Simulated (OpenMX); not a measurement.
# AlNi3 (Pm-3m) in OpenMX: reference runs

How does AlNi3 come out in PBE? The cell is run as given and disturbed.

All numbers are computed with OpenMX 3.8.5; they aren't measurements. Logs are shortened: lines on timing, memory, paths and dates and some standing lists are left out, and cuts for length are marked.

## 1. The crystal as given

Symmetry: Pm-3m, No. 221, cubic system. Conventional cell: a = 3.523 Å, b = 3.523 Å, c = 3.523 Å, α = 90.00°, β = 90.00°, γ = 90.00°. Ni (site symmetry 4/mmm) is surrounded by 8 Ni at 2.49 Å and 4 Al at 2.49 Å. Around Al (site symmetry m-3m) lie 12 Ni at 2.49 Å.

The cell is a database's computed one.

## 2. Single point, PBE, collinear spin, ferromagnetic start

AlNi3.dat

```
System.CurrrentDirectory             ./
System.Name                          AlNi3
DATA.PATH                            ./DFT_DATA13
level.of.stdout                      1
level.of.fileout                     0
Species.Number                       2
<Definition.of.Atomic.Species
  Ni  Ni6.0H-s3p2d2          Ni_PBE13H
  Al  Al7.0-s2p2d1           Al_PBE13
Definition.of.Atomic.Species>

Atoms.Number                         4
Atoms.SpeciesAndCoordinates.Unit     FRAC
<Atoms.SpeciesAndCoordinates
    1  Ni    0.5000000000    0.5000000000    0.0000000000   9.500  8.500
    2  Ni    0.5000000000    0.0000000000    0.5000000000   9.500  8.500
    3  Ni    0.0000000000    0.5000000000    0.5000000000   9.500  8.500
    4  Al    0.0000000000    0.0000000000    0.0000000000   1.500  1.500
Atoms.SpeciesAndCoordinates>

Atoms.UnitVectors.Unit               Ang
<Atoms.UnitVectors
     3.5230547267    0.0000000000    0.0000000000
     0.0000000000    3.5230547267    0.0000000000
     0.0000000000    0.0000000000    3.5230547267
Atoms.UnitVectors>

scf.XcType                           GGA-PBE
scf.SpinPolarization                 on
scf.ElectronicTemperature            580.226
scf.energycutoff                     500.0
scf.maxIter                          160
scf.EigenvalueSolver                 band
scf.Kgrid                            9 9 9
scf.Mixing.Type                      rmm-diisk
scf.Init.Mixing.Weight               0.01
scf.Min.Mixing.Weight                0.001
scf.Max.Mixing.Weight                0.2
scf.Mixing.History                   40
scf.Mixing.StartPulay                15
scf.criterion                        1.0e-8
scf.stress.tensor                    on
MD.Type                              nomd
```

Potentials or basis: OpenMX 2013 PBE set, Ni6.0H-s3p2d2, Al7.0-s2p2d1, grid cutoff 500 Ry.

On the command line:

```bash
openmx AlNi3.dat -nt 1 > AlNi3.std
```

AlNi3.out:

```text
Required cutoff energy (Ryd) for 3D-grids = 500.0000
      Used cutoff energy (Ryd) for 3D-grids = 513.0336, 513.0336, 513.0336
  Num. of grids of a-, b-, and c-axes = 48, 48, 48

  Num.Grid1.    48
  Num.Grid2.    48
  Num.Grid3.    48

  Cell_Volume =    295.090124656065 (Bohr^3)
  GridVol     =      0.002668277314 (Bohr^3)
  Cell vectors (bohr) of the grid cell (gtv)
    gtv_a =  0.138700168255,  0.000000000000,  0.000000000000
    gtv_b =  0.000000000000,  0.138700168255,  0.000000000000
    gtv_c =  0.000000000000,  0.000000000000,  0.138700168255
    |gtv_a| =  0.138700168255
    |gtv_b| =  0.138700168255
    |gtv_c| =  0.138700168255

***********************************************************

***********************************************************
                  SCF history at MD= 1
***********************************************************

   SCF=   1  NormRD=  1.000000000000  Uele= -83.313425074057
   SCF=   2  NormRD=  6.472119526042  Uele= -83.233969046401
   SCF=   3  NormRD=  6.460566764622  Uele= -83.226819253408
   SCF=   4  NormRD=  4.556095442583  Uele= -81.811597288158
   SCF=   5  NormRD=  3.705997515744  Uele= -81.575603274735
   SCF=   6  NormRD=  3.050979424051  Uele= -81.538317531394
   SCF=   7  NormRD=  2.522663138340  Uele= -81.529721364732
   SCF=   8  NormRD=  2.102434707146  Uele= -81.525591110022
   SCF=   9  NormRD=  1.768007629069  Uele= -81.521389098002
   SCF=  10  NormRD=  1.498243042609  Uele= -81.516448827972
[... 12 lines left out ...]
   SCF=  23  NormRD=  0.001155392820  Uele= -81.465419860512
   SCF=  24  NormRD=  0.000464806274  Uele= -81.465268544157
   SCF=  25  NormRD=  0.000260942248  Uele= -81.465242750215
   SCF=  26  NormRD=  0.000144705354  Uele= -81.465259712586
   SCF=  27  NormRD=  0.000042657962  Uele= -81.465254990913
   SCF=  28  NormRD=  0.000008622163  Uele= -81.465256851436
   SCF=  29  NormRD=  0.000002005546  Uele= -81.465256969624
   SCF=  30  NormRD=  0.000000632730  Uele= -81.465256958426
   SCF=  31  NormRD=  0.000000121008  Uele= -81.465257002015
   SCF=  32  NormRD=  0.000000048640  Uele= -81.465257000887

***********************************************************
        Total energy (Hartree) at MD = 1
***********************************************************

  Uele.        -81.465257000887

  Ukin.        253.937538017345
  UH0.       -4987.476600552507
  UH1.           0.012069395276
  Una.        -216.111095267777
  Unl.         -53.670863638527
  Uxc0.        -29.245313864321
  Uxc1.        -28.622850093629
  Ucore.      4555.585307646878
  Uhub.          0.000000000000
  Ucs.           0.000000000000
  Uzs.           0.000000000000
  Uzo.           0.000000000000
  Uef.           0.000000000000
  UvdW           0.000000000000
  Utot.       -505.591808357261

  Note:
[... 19 lines left out ...]
  (see also PRB 72, 045121(2005) for the energy contributions)

  Chemical potential (Hartree)      -0.243721419313

***********************************************************
           Eigenvalues (Hartree) of SCF KS-eq.
***********************************************************

   Chemical Potential (Hatree) =  -0.24372141931350
   Number of States            =  57.00000000000004
   Eigenvalues
              Up-spin           Down-spin

   kloop=0
   k1=  -0.44444 k2=  -0.44445 k3=  -0.44444

    1   -4.02846546280918  -4.01906701418091
    2   -4.02834935844583  -4.01895060464138
    3   -4.02834932757021  -4.01895055607495
    4   -2.57679205203687  -2.56788722817067
    5   -2.57672090158437  -2.56788720611428
    6   -2.57672090000341  -2.56786097074257
[... 28 lines left out ...]
   35   -0.05220505668671  -0.04721532356768
   36    0.41377622564974   0.41254178624520
   [... 34 higher levels ...]

   kloop=1
   k1=  -0.44444 k2=  -0.44445 k3=  -0.33333

    1   -4.02844926441683  -4.01905086283418
    2   -4.02817319195932  -4.01877442444978
    3   -4.02812228723828  -4.01872319077830
    4   -2.57711124638971  -2.56827282063639
    5   -2.57698201244589  -2.56787165215745
    6   -2.57670342965740  -2.56786628889038
[... 28 lines left out ...]
   35    0.01684623889028   0.02076303599401
   36    0.33745154561649   0.33635446347145
   [... 34 higher levels ...]

   [... 362 further k-points ...]

   kloop=364
   k1=   0.00000 k2=  -0.00000 k3=   0.00000

    1   -4.03043183401525  -4.02103695644736
    2   -4.02838205682979  -4.01898115780257
    3   -4.02838202583825  -4.01898110931112
    4   -2.57694593813165  -2.56762726297727
    5   -2.57694591247146  -2.56762723276799
    6   -2.57694590417999  -2.56762722755516
[... 28 lines left out ...]
   35    0.30195233858822   0.30170476791683
   36    0.30195234068358   0.30170477242776
   [... 34 higher levels ...]

***********************************************************
                   Mulliken populations
***********************************************************

  Total spin moment (muB)   0.594991001

                    Up spin      Down spin     Sum           Diff
      1   Ni      9.181079352  8.962403288  18.143482640   0.218676064
      2   Ni      9.181079263  8.962403353  18.143482616   0.218675911
      3   Ni      9.181079820  8.962403162  18.143482982   0.218676658
      4   Al      1.254257065  1.315294697   2.569551762  -0.061037632

 Sum of MulP: up   =    28.79750 down          =    28.20250
              total=    57.00000 ideal(neutral)=    57.00000

  Decomposed Mulliken populations

    1   Ni          Up spin      Down spin     Sum           Diff
            multiple
  s           0    1.000168709  0.999944478   2.000113187   0.000224231
   sum over m      1.000168709  0.999944478   2.000113187   0.000224231
  s           1    0.469065730  0.471080235   0.940145965  -0.002014506
   sum over m      0.469065730  0.471080235   0.940145965  -0.002014506
  s           2    0.008703703  0.009746485   0.018450188  -0.001042783
   sum over m      0.008703703  0.009746485   0.018450188  -0.001042783
   sum over m+mul  1.477938141  1.480771199   2.958709340  -0.002833058
  px          0    0.998891839  0.998945678   1.997837516  -0.000053839
  py          0    0.998891838  0.998945677   1.997837516  -0.000053839
  pz          0    0.999047171  0.999110791   1.998157962  -0.000063620
   sum over m      2.996830848  2.997002146   5.993832994  -0.000171298
  px          1    0.047784391  0.048390312   0.096174703  -0.000605921
  py          1    0.047784534  0.048390454   0.096174988  -0.000605920
  pz          1    0.051970386  0.053733968   0.105704353  -0.001763582
   sum over m      0.147539311  0.150514734   0.298054045  -0.002975424
   sum over m+mul  3.144370159  3.147516880   6.291887039  -0.003146722
  d3z^2-r^2   0    0.942167327  0.937846451   1.880013778   0.004320876
  dx^2-y^2    0    0.908983351  0.873051926   1.782035277   0.035931426
  dxy         0    0.915033724  0.908376417   1.823410141   0.006657307
  dxz         0    0.896661086  0.805484517   1.702145604   0.091176569
  dyz         0    0.896660571  0.805484540   1.702145111   0.091176031
   sum over m      4.559506060  4.330243851   8.889749911   0.229262208
  d3z^2-r^2   1   -0.000940024 -0.000658987  -0.001599011  -0.000281037
  dx^2-y^2    1   -0.000844261 -0.000093741  -0.000938003  -0.000750520
  dxy         1    0.000063251  0.000058295   0.000121546   0.000004956
  dxz         1    0.000493012  0.002282899   0.002775911  -0.001789888
  dyz         1    0.000493015  0.002282892   0.002775907  -0.001789876
   sum over m     -0.000735008  0.003871358   0.003136350  -0.004606366
   sum over m+mul  4.558771052  4.334115209   8.892886261   0.224655843

    2   Ni          Up spin      Down spin     Sum           Diff
            multiple
  s           0    1.000168709  0.999944478   2.000113187   0.000224231
   sum over m      1.000168709  0.999944478   2.000113187   0.000224231
  s           1    0.469065714  0.471080221   0.940145935  -0.002014508
   sum over m      0.469065714  0.471080221   0.940145935  -0.002014508
  s           2    0.008703702  0.009746484   0.018450185  -0.001042782
   sum over m      0.008703702  0.009746484   0.018450185  -0.001042782
   sum over m+mul  1.477938124  1.480771183   2.958709307  -0.002833059
  px          0    0.998891838  0.998945676   1.997837514  -0.000053839
  py          0    0.999047170  0.999110790   1.998157960  -0.000063620
  pz          0    0.998891838  0.998945677   1.997837515  -0.000053839
   sum over m      2.996830846  2.997002143   5.993832989  -0.000171298
  px          1    0.047784391  0.048390313   0.096174704  -0.000605922
  py          1    0.051970385  0.053733970   0.105704355  -0.001763585
  pz          1    0.047784525  0.048390442   0.096174967  -0.000605917
   sum over m      0.147539301  0.150514725   0.298054026  -0.002975423
   sum over m+mul  3.144370147  3.147516868   6.291887015  -0.003146721
  d3z^2-r^2   0    0.917279435  0.889250655   1.806530089   0.028028780
  dx^2-y^2    0    0.933871195  0.921647700   1.855518895   0.012223496
  dxy         0    0.896661063  0.805484629   1.702145692   0.091176435
  dxz         0    0.915033739  0.908376440   1.823410179   0.006657298
  dyz         0    0.896660568  0.805484522   1.702145089   0.091176046
   sum over m      4.559505999  4.330243945   8.889749944   0.229262054
[... 23 lines left out ...]
  pz          1    0.047784491  0.048390407   0.096174898  -0.000605917
   sum over m      0.147539272  0.150514690   0.298053962  -0.002975418
   sum over m+mul  3.144370122  3.147516838   6.291886960  -0.003146716
  d3z^2-r^2   0    0.917279586  0.889250715   1.806530300   0.028028871
  dx^2-y^2    0    0.933871401  0.921647829   1.855519230   0.012223572
  dxy         0    0.896660929  0.805484487   1.702145416   0.091176442
  dxz         0    0.896660946  0.805484374   1.702145320   0.091176572
  dyz         0    0.915033478  0.908376140   1.823409618   0.006657337
   sum over m      4.559506339  4.330243545   8.889749884   0.229262794
  d3z^2-r^2   1   -0.000868208 -0.000235057  -0.001103265  -0.000633150
  dx^2-y^2    1   -0.000916084 -0.000517675  -0.001433759  -0.000398408
  dxy         1    0.000493012  0.002282896   0.002775908  -0.001789884
  dxz         1    0.000493012  0.002282899   0.002775911  -0.001789886
  dyz         1    0.000063253  0.000058297   0.000121550   0.000004956
   sum over m     -0.000735014  0.003871359   0.003136345  -0.004606373
   sum over m+mul  4.558771325  4.334114905   8.892886230   0.224656420

    4   Al          Up spin      Down spin     Sum           Diff
            multiple
  s           0    0.455297614  0.457480422   0.912778035  -0.002182808
   sum over m      0.455297614  0.457480422   0.912778035  -0.002182808
  s           1   -0.003511111 -0.002514843  -0.006025953  -0.000996268
   sum over m     -0.003511111 -0.002514843  -0.006025953  -0.000996268
   sum over m+mul  0.451786503  0.454965579   0.906752082  -0.003179076
  px          0    0.214381031  0.228134618   0.442515649  -0.013753588
  py          0    0.214381006  0.228134620   0.442515626  -0.013753614
  pz          0    0.214381033  0.228134624   0.442515656  -0.013753591
   sum over m      0.643143069  0.684403862   1.327546931  -0.041260793
  px          1   -0.010757342 -0.010989786  -0.021747128   0.000232444
  py          1   -0.010757414 -0.010989854  -0.021747268   0.000232440
  pz          1   -0.010757402 -0.010989843  -0.021747245   0.000232441
   sum over m     -0.032272158 -0.032969482  -0.065241641   0.000697324
   sum over m+mul  0.610870911  0.651434380   1.262305290  -0.040563469
  d3z^2-r^2   0    0.041023931  0.043823491   0.084847423  -0.002799560
  dx^2-y^2    0    0.041023979  0.043823542   0.084847520  -0.002799563
  dxy         0    0.036517228  0.040415881   0.076933109  -0.003898654
  dxz         0    0.036517229  0.040415883   0.076933112  -0.003898654
  dyz         0    0.036517285  0.040415941   0.076933226  -0.003898656
   sum over m      0.191599652  0.208894738   0.400494390  -0.017295087
   sum over m+mul  0.191599652  0.208894738   0.400494390  -0.017295087

***********************************************************
       xyz-coordinates (Ang) and forces (Hartree/Bohr)
***********************************************************

<coordinates.forces
  4
    1    Ni     1.76153   1.76153   0.00000   0.000000000035 -0.000000000000 -0.000000000000
    2    Ni     1.76153   0.00000   1.76153   0.000000000035 -0.000000000000  0.000000000000
    3    Ni     0.00000   1.76153   1.76153   0.000000000119  0.000000000000 -0.000000000000
    4    Al     0.00000   0.00000   0.00000  -0.000000000192  0.000000000000 -0.000000000000
coordinates.forces>

***********************************************************
       Fractional coordinates of the final structure
***********************************************************

     1     Ni     0.50000000000000   0.50000000000000   0.00000000000000
     2     Ni     0.50000000000000   0.00000000000000   0.50000000000000
     3     Ni     0.00000000000000   0.50000000000000   0.50000000000000
     4     Al     0.00000000000000   0.00000000000000   0.00000000000000
```

It took 12 min on 1 thread of Arm Neoverse V1, shared host; peak memory 1.4 GiB.

What came out:

- Free energy: -13757.8839 eV
- Pressure: 12.2 GPa
- Band gap on the k mesh: none (metal or under the smearing width)
- Net moment: 0.59 μB per cell
- Site moments: Ni +0.22; Al -0.06 μB
- Mulliken charges: Ni -0.14; Al +0.43 e

Caveat: Mulliken charges move with the basis; the basis of atomic orbitals isn't converged, which shifts pressures, moduli and gaps.

## 3. Single point, PBE, collinear spin, ferromagnetic start (atoms moved at random, drawn with an rms of 0.05 Å)

Edit AlNi3.dat of step 2 so:

```diff
@@ -14,6 +14,6 @@
 <Atoms.SpeciesAndCoordinates
-    1  Ni    0.5000000000    0.5000000000    0.0000000000   9.500  8.500
-    2  Ni    0.5000000000    0.0000000000    0.5000000000   9.500  8.500
-    3  Ni    0.0000000000    0.5000000000    0.5000000000   9.500  8.500
-    4  Al    0.0000000000    0.0000000000    0.0000000000   1.500  1.500
+    1  Ni    0.5026850000    0.4964100000    0.0135770000   9.500  8.500
+    2  Ni    0.5005900000    0.0062450000    0.4979510000   9.500  8.500
+    3  Ni   -0.0162060000    0.4975420000    0.5045350000   9.500  8.500
+    4  Al   -0.0001420000   -0.0006570000   -0.0019820000   1.500  1.500
 Atoms.SpeciesAndCoordinates>
```

Potentials or basis: OpenMX 2013 PBE set, Ni6.0H-s3p2d2, Al7.0-s2p2d1, grid cutoff 500 Ry.

On the command line:

```bash
openmx AlNi3.dat -nt 1 > AlNi3.std
```

Run time: 13 min. Hardware: 1 thread of Arm Neoverse V1, shared host; peak memory 1.5 GiB.

The run converged. Its results:

| Item | Value |
| --- | --- |
| Free energy | -13757.8420 eV |
| Pressure | 12.7 GPa |
| Largest force | 0.736 eV/Å |
| Band gap on the k mesh | none (metal or under the smearing width) |
| Net moment | 0.60 μB per cell |
| Site moments | Ni +0.22; Al -0.06 μB |
| Mulliken charges | Ni -0.14; Al +0.43 e |

Forces on the atoms (eV/Å):
```
Ni  -0.484  0.266 -0.453
Ni  -0.405 -0.386  0.317
Ni   0.693  0.233  0.088
Al   0.172 -0.149  0.043
```

Levels at points of the mesh, in eV from the Fermi level:
Spin up:
```tsv
k point	band 25	band 26	band 27	band 28	band 29	band 30	band 31	band 32	band 33	band 34
(0.00, 0.00, 0.00)	-0.22	-0.10	-0.10	-0.09	0.75	0.77	0.79	6.88	6.89	8.64
```
Spin down:
| k point | band 24 | band 25 | band 26 | band 27 | band 28 | band 29 | band 30 | band 31 | band 32 | band 33 |
| --- | --- | --- | --- | --- | --- | --- | --- | --- | --- | --- |
| (0.00, 0.00, 0.00) | -0.41 | 0.01 | 0.25 | 0.26 | 0.26 | 0.73 | 0.76 | 0.77 | 6.96 | 6.97 |

Caveat: Mulliken charges move with the basis; the basis of atomic orbitals isn't converged, which shifts pressures, moduli and gaps.
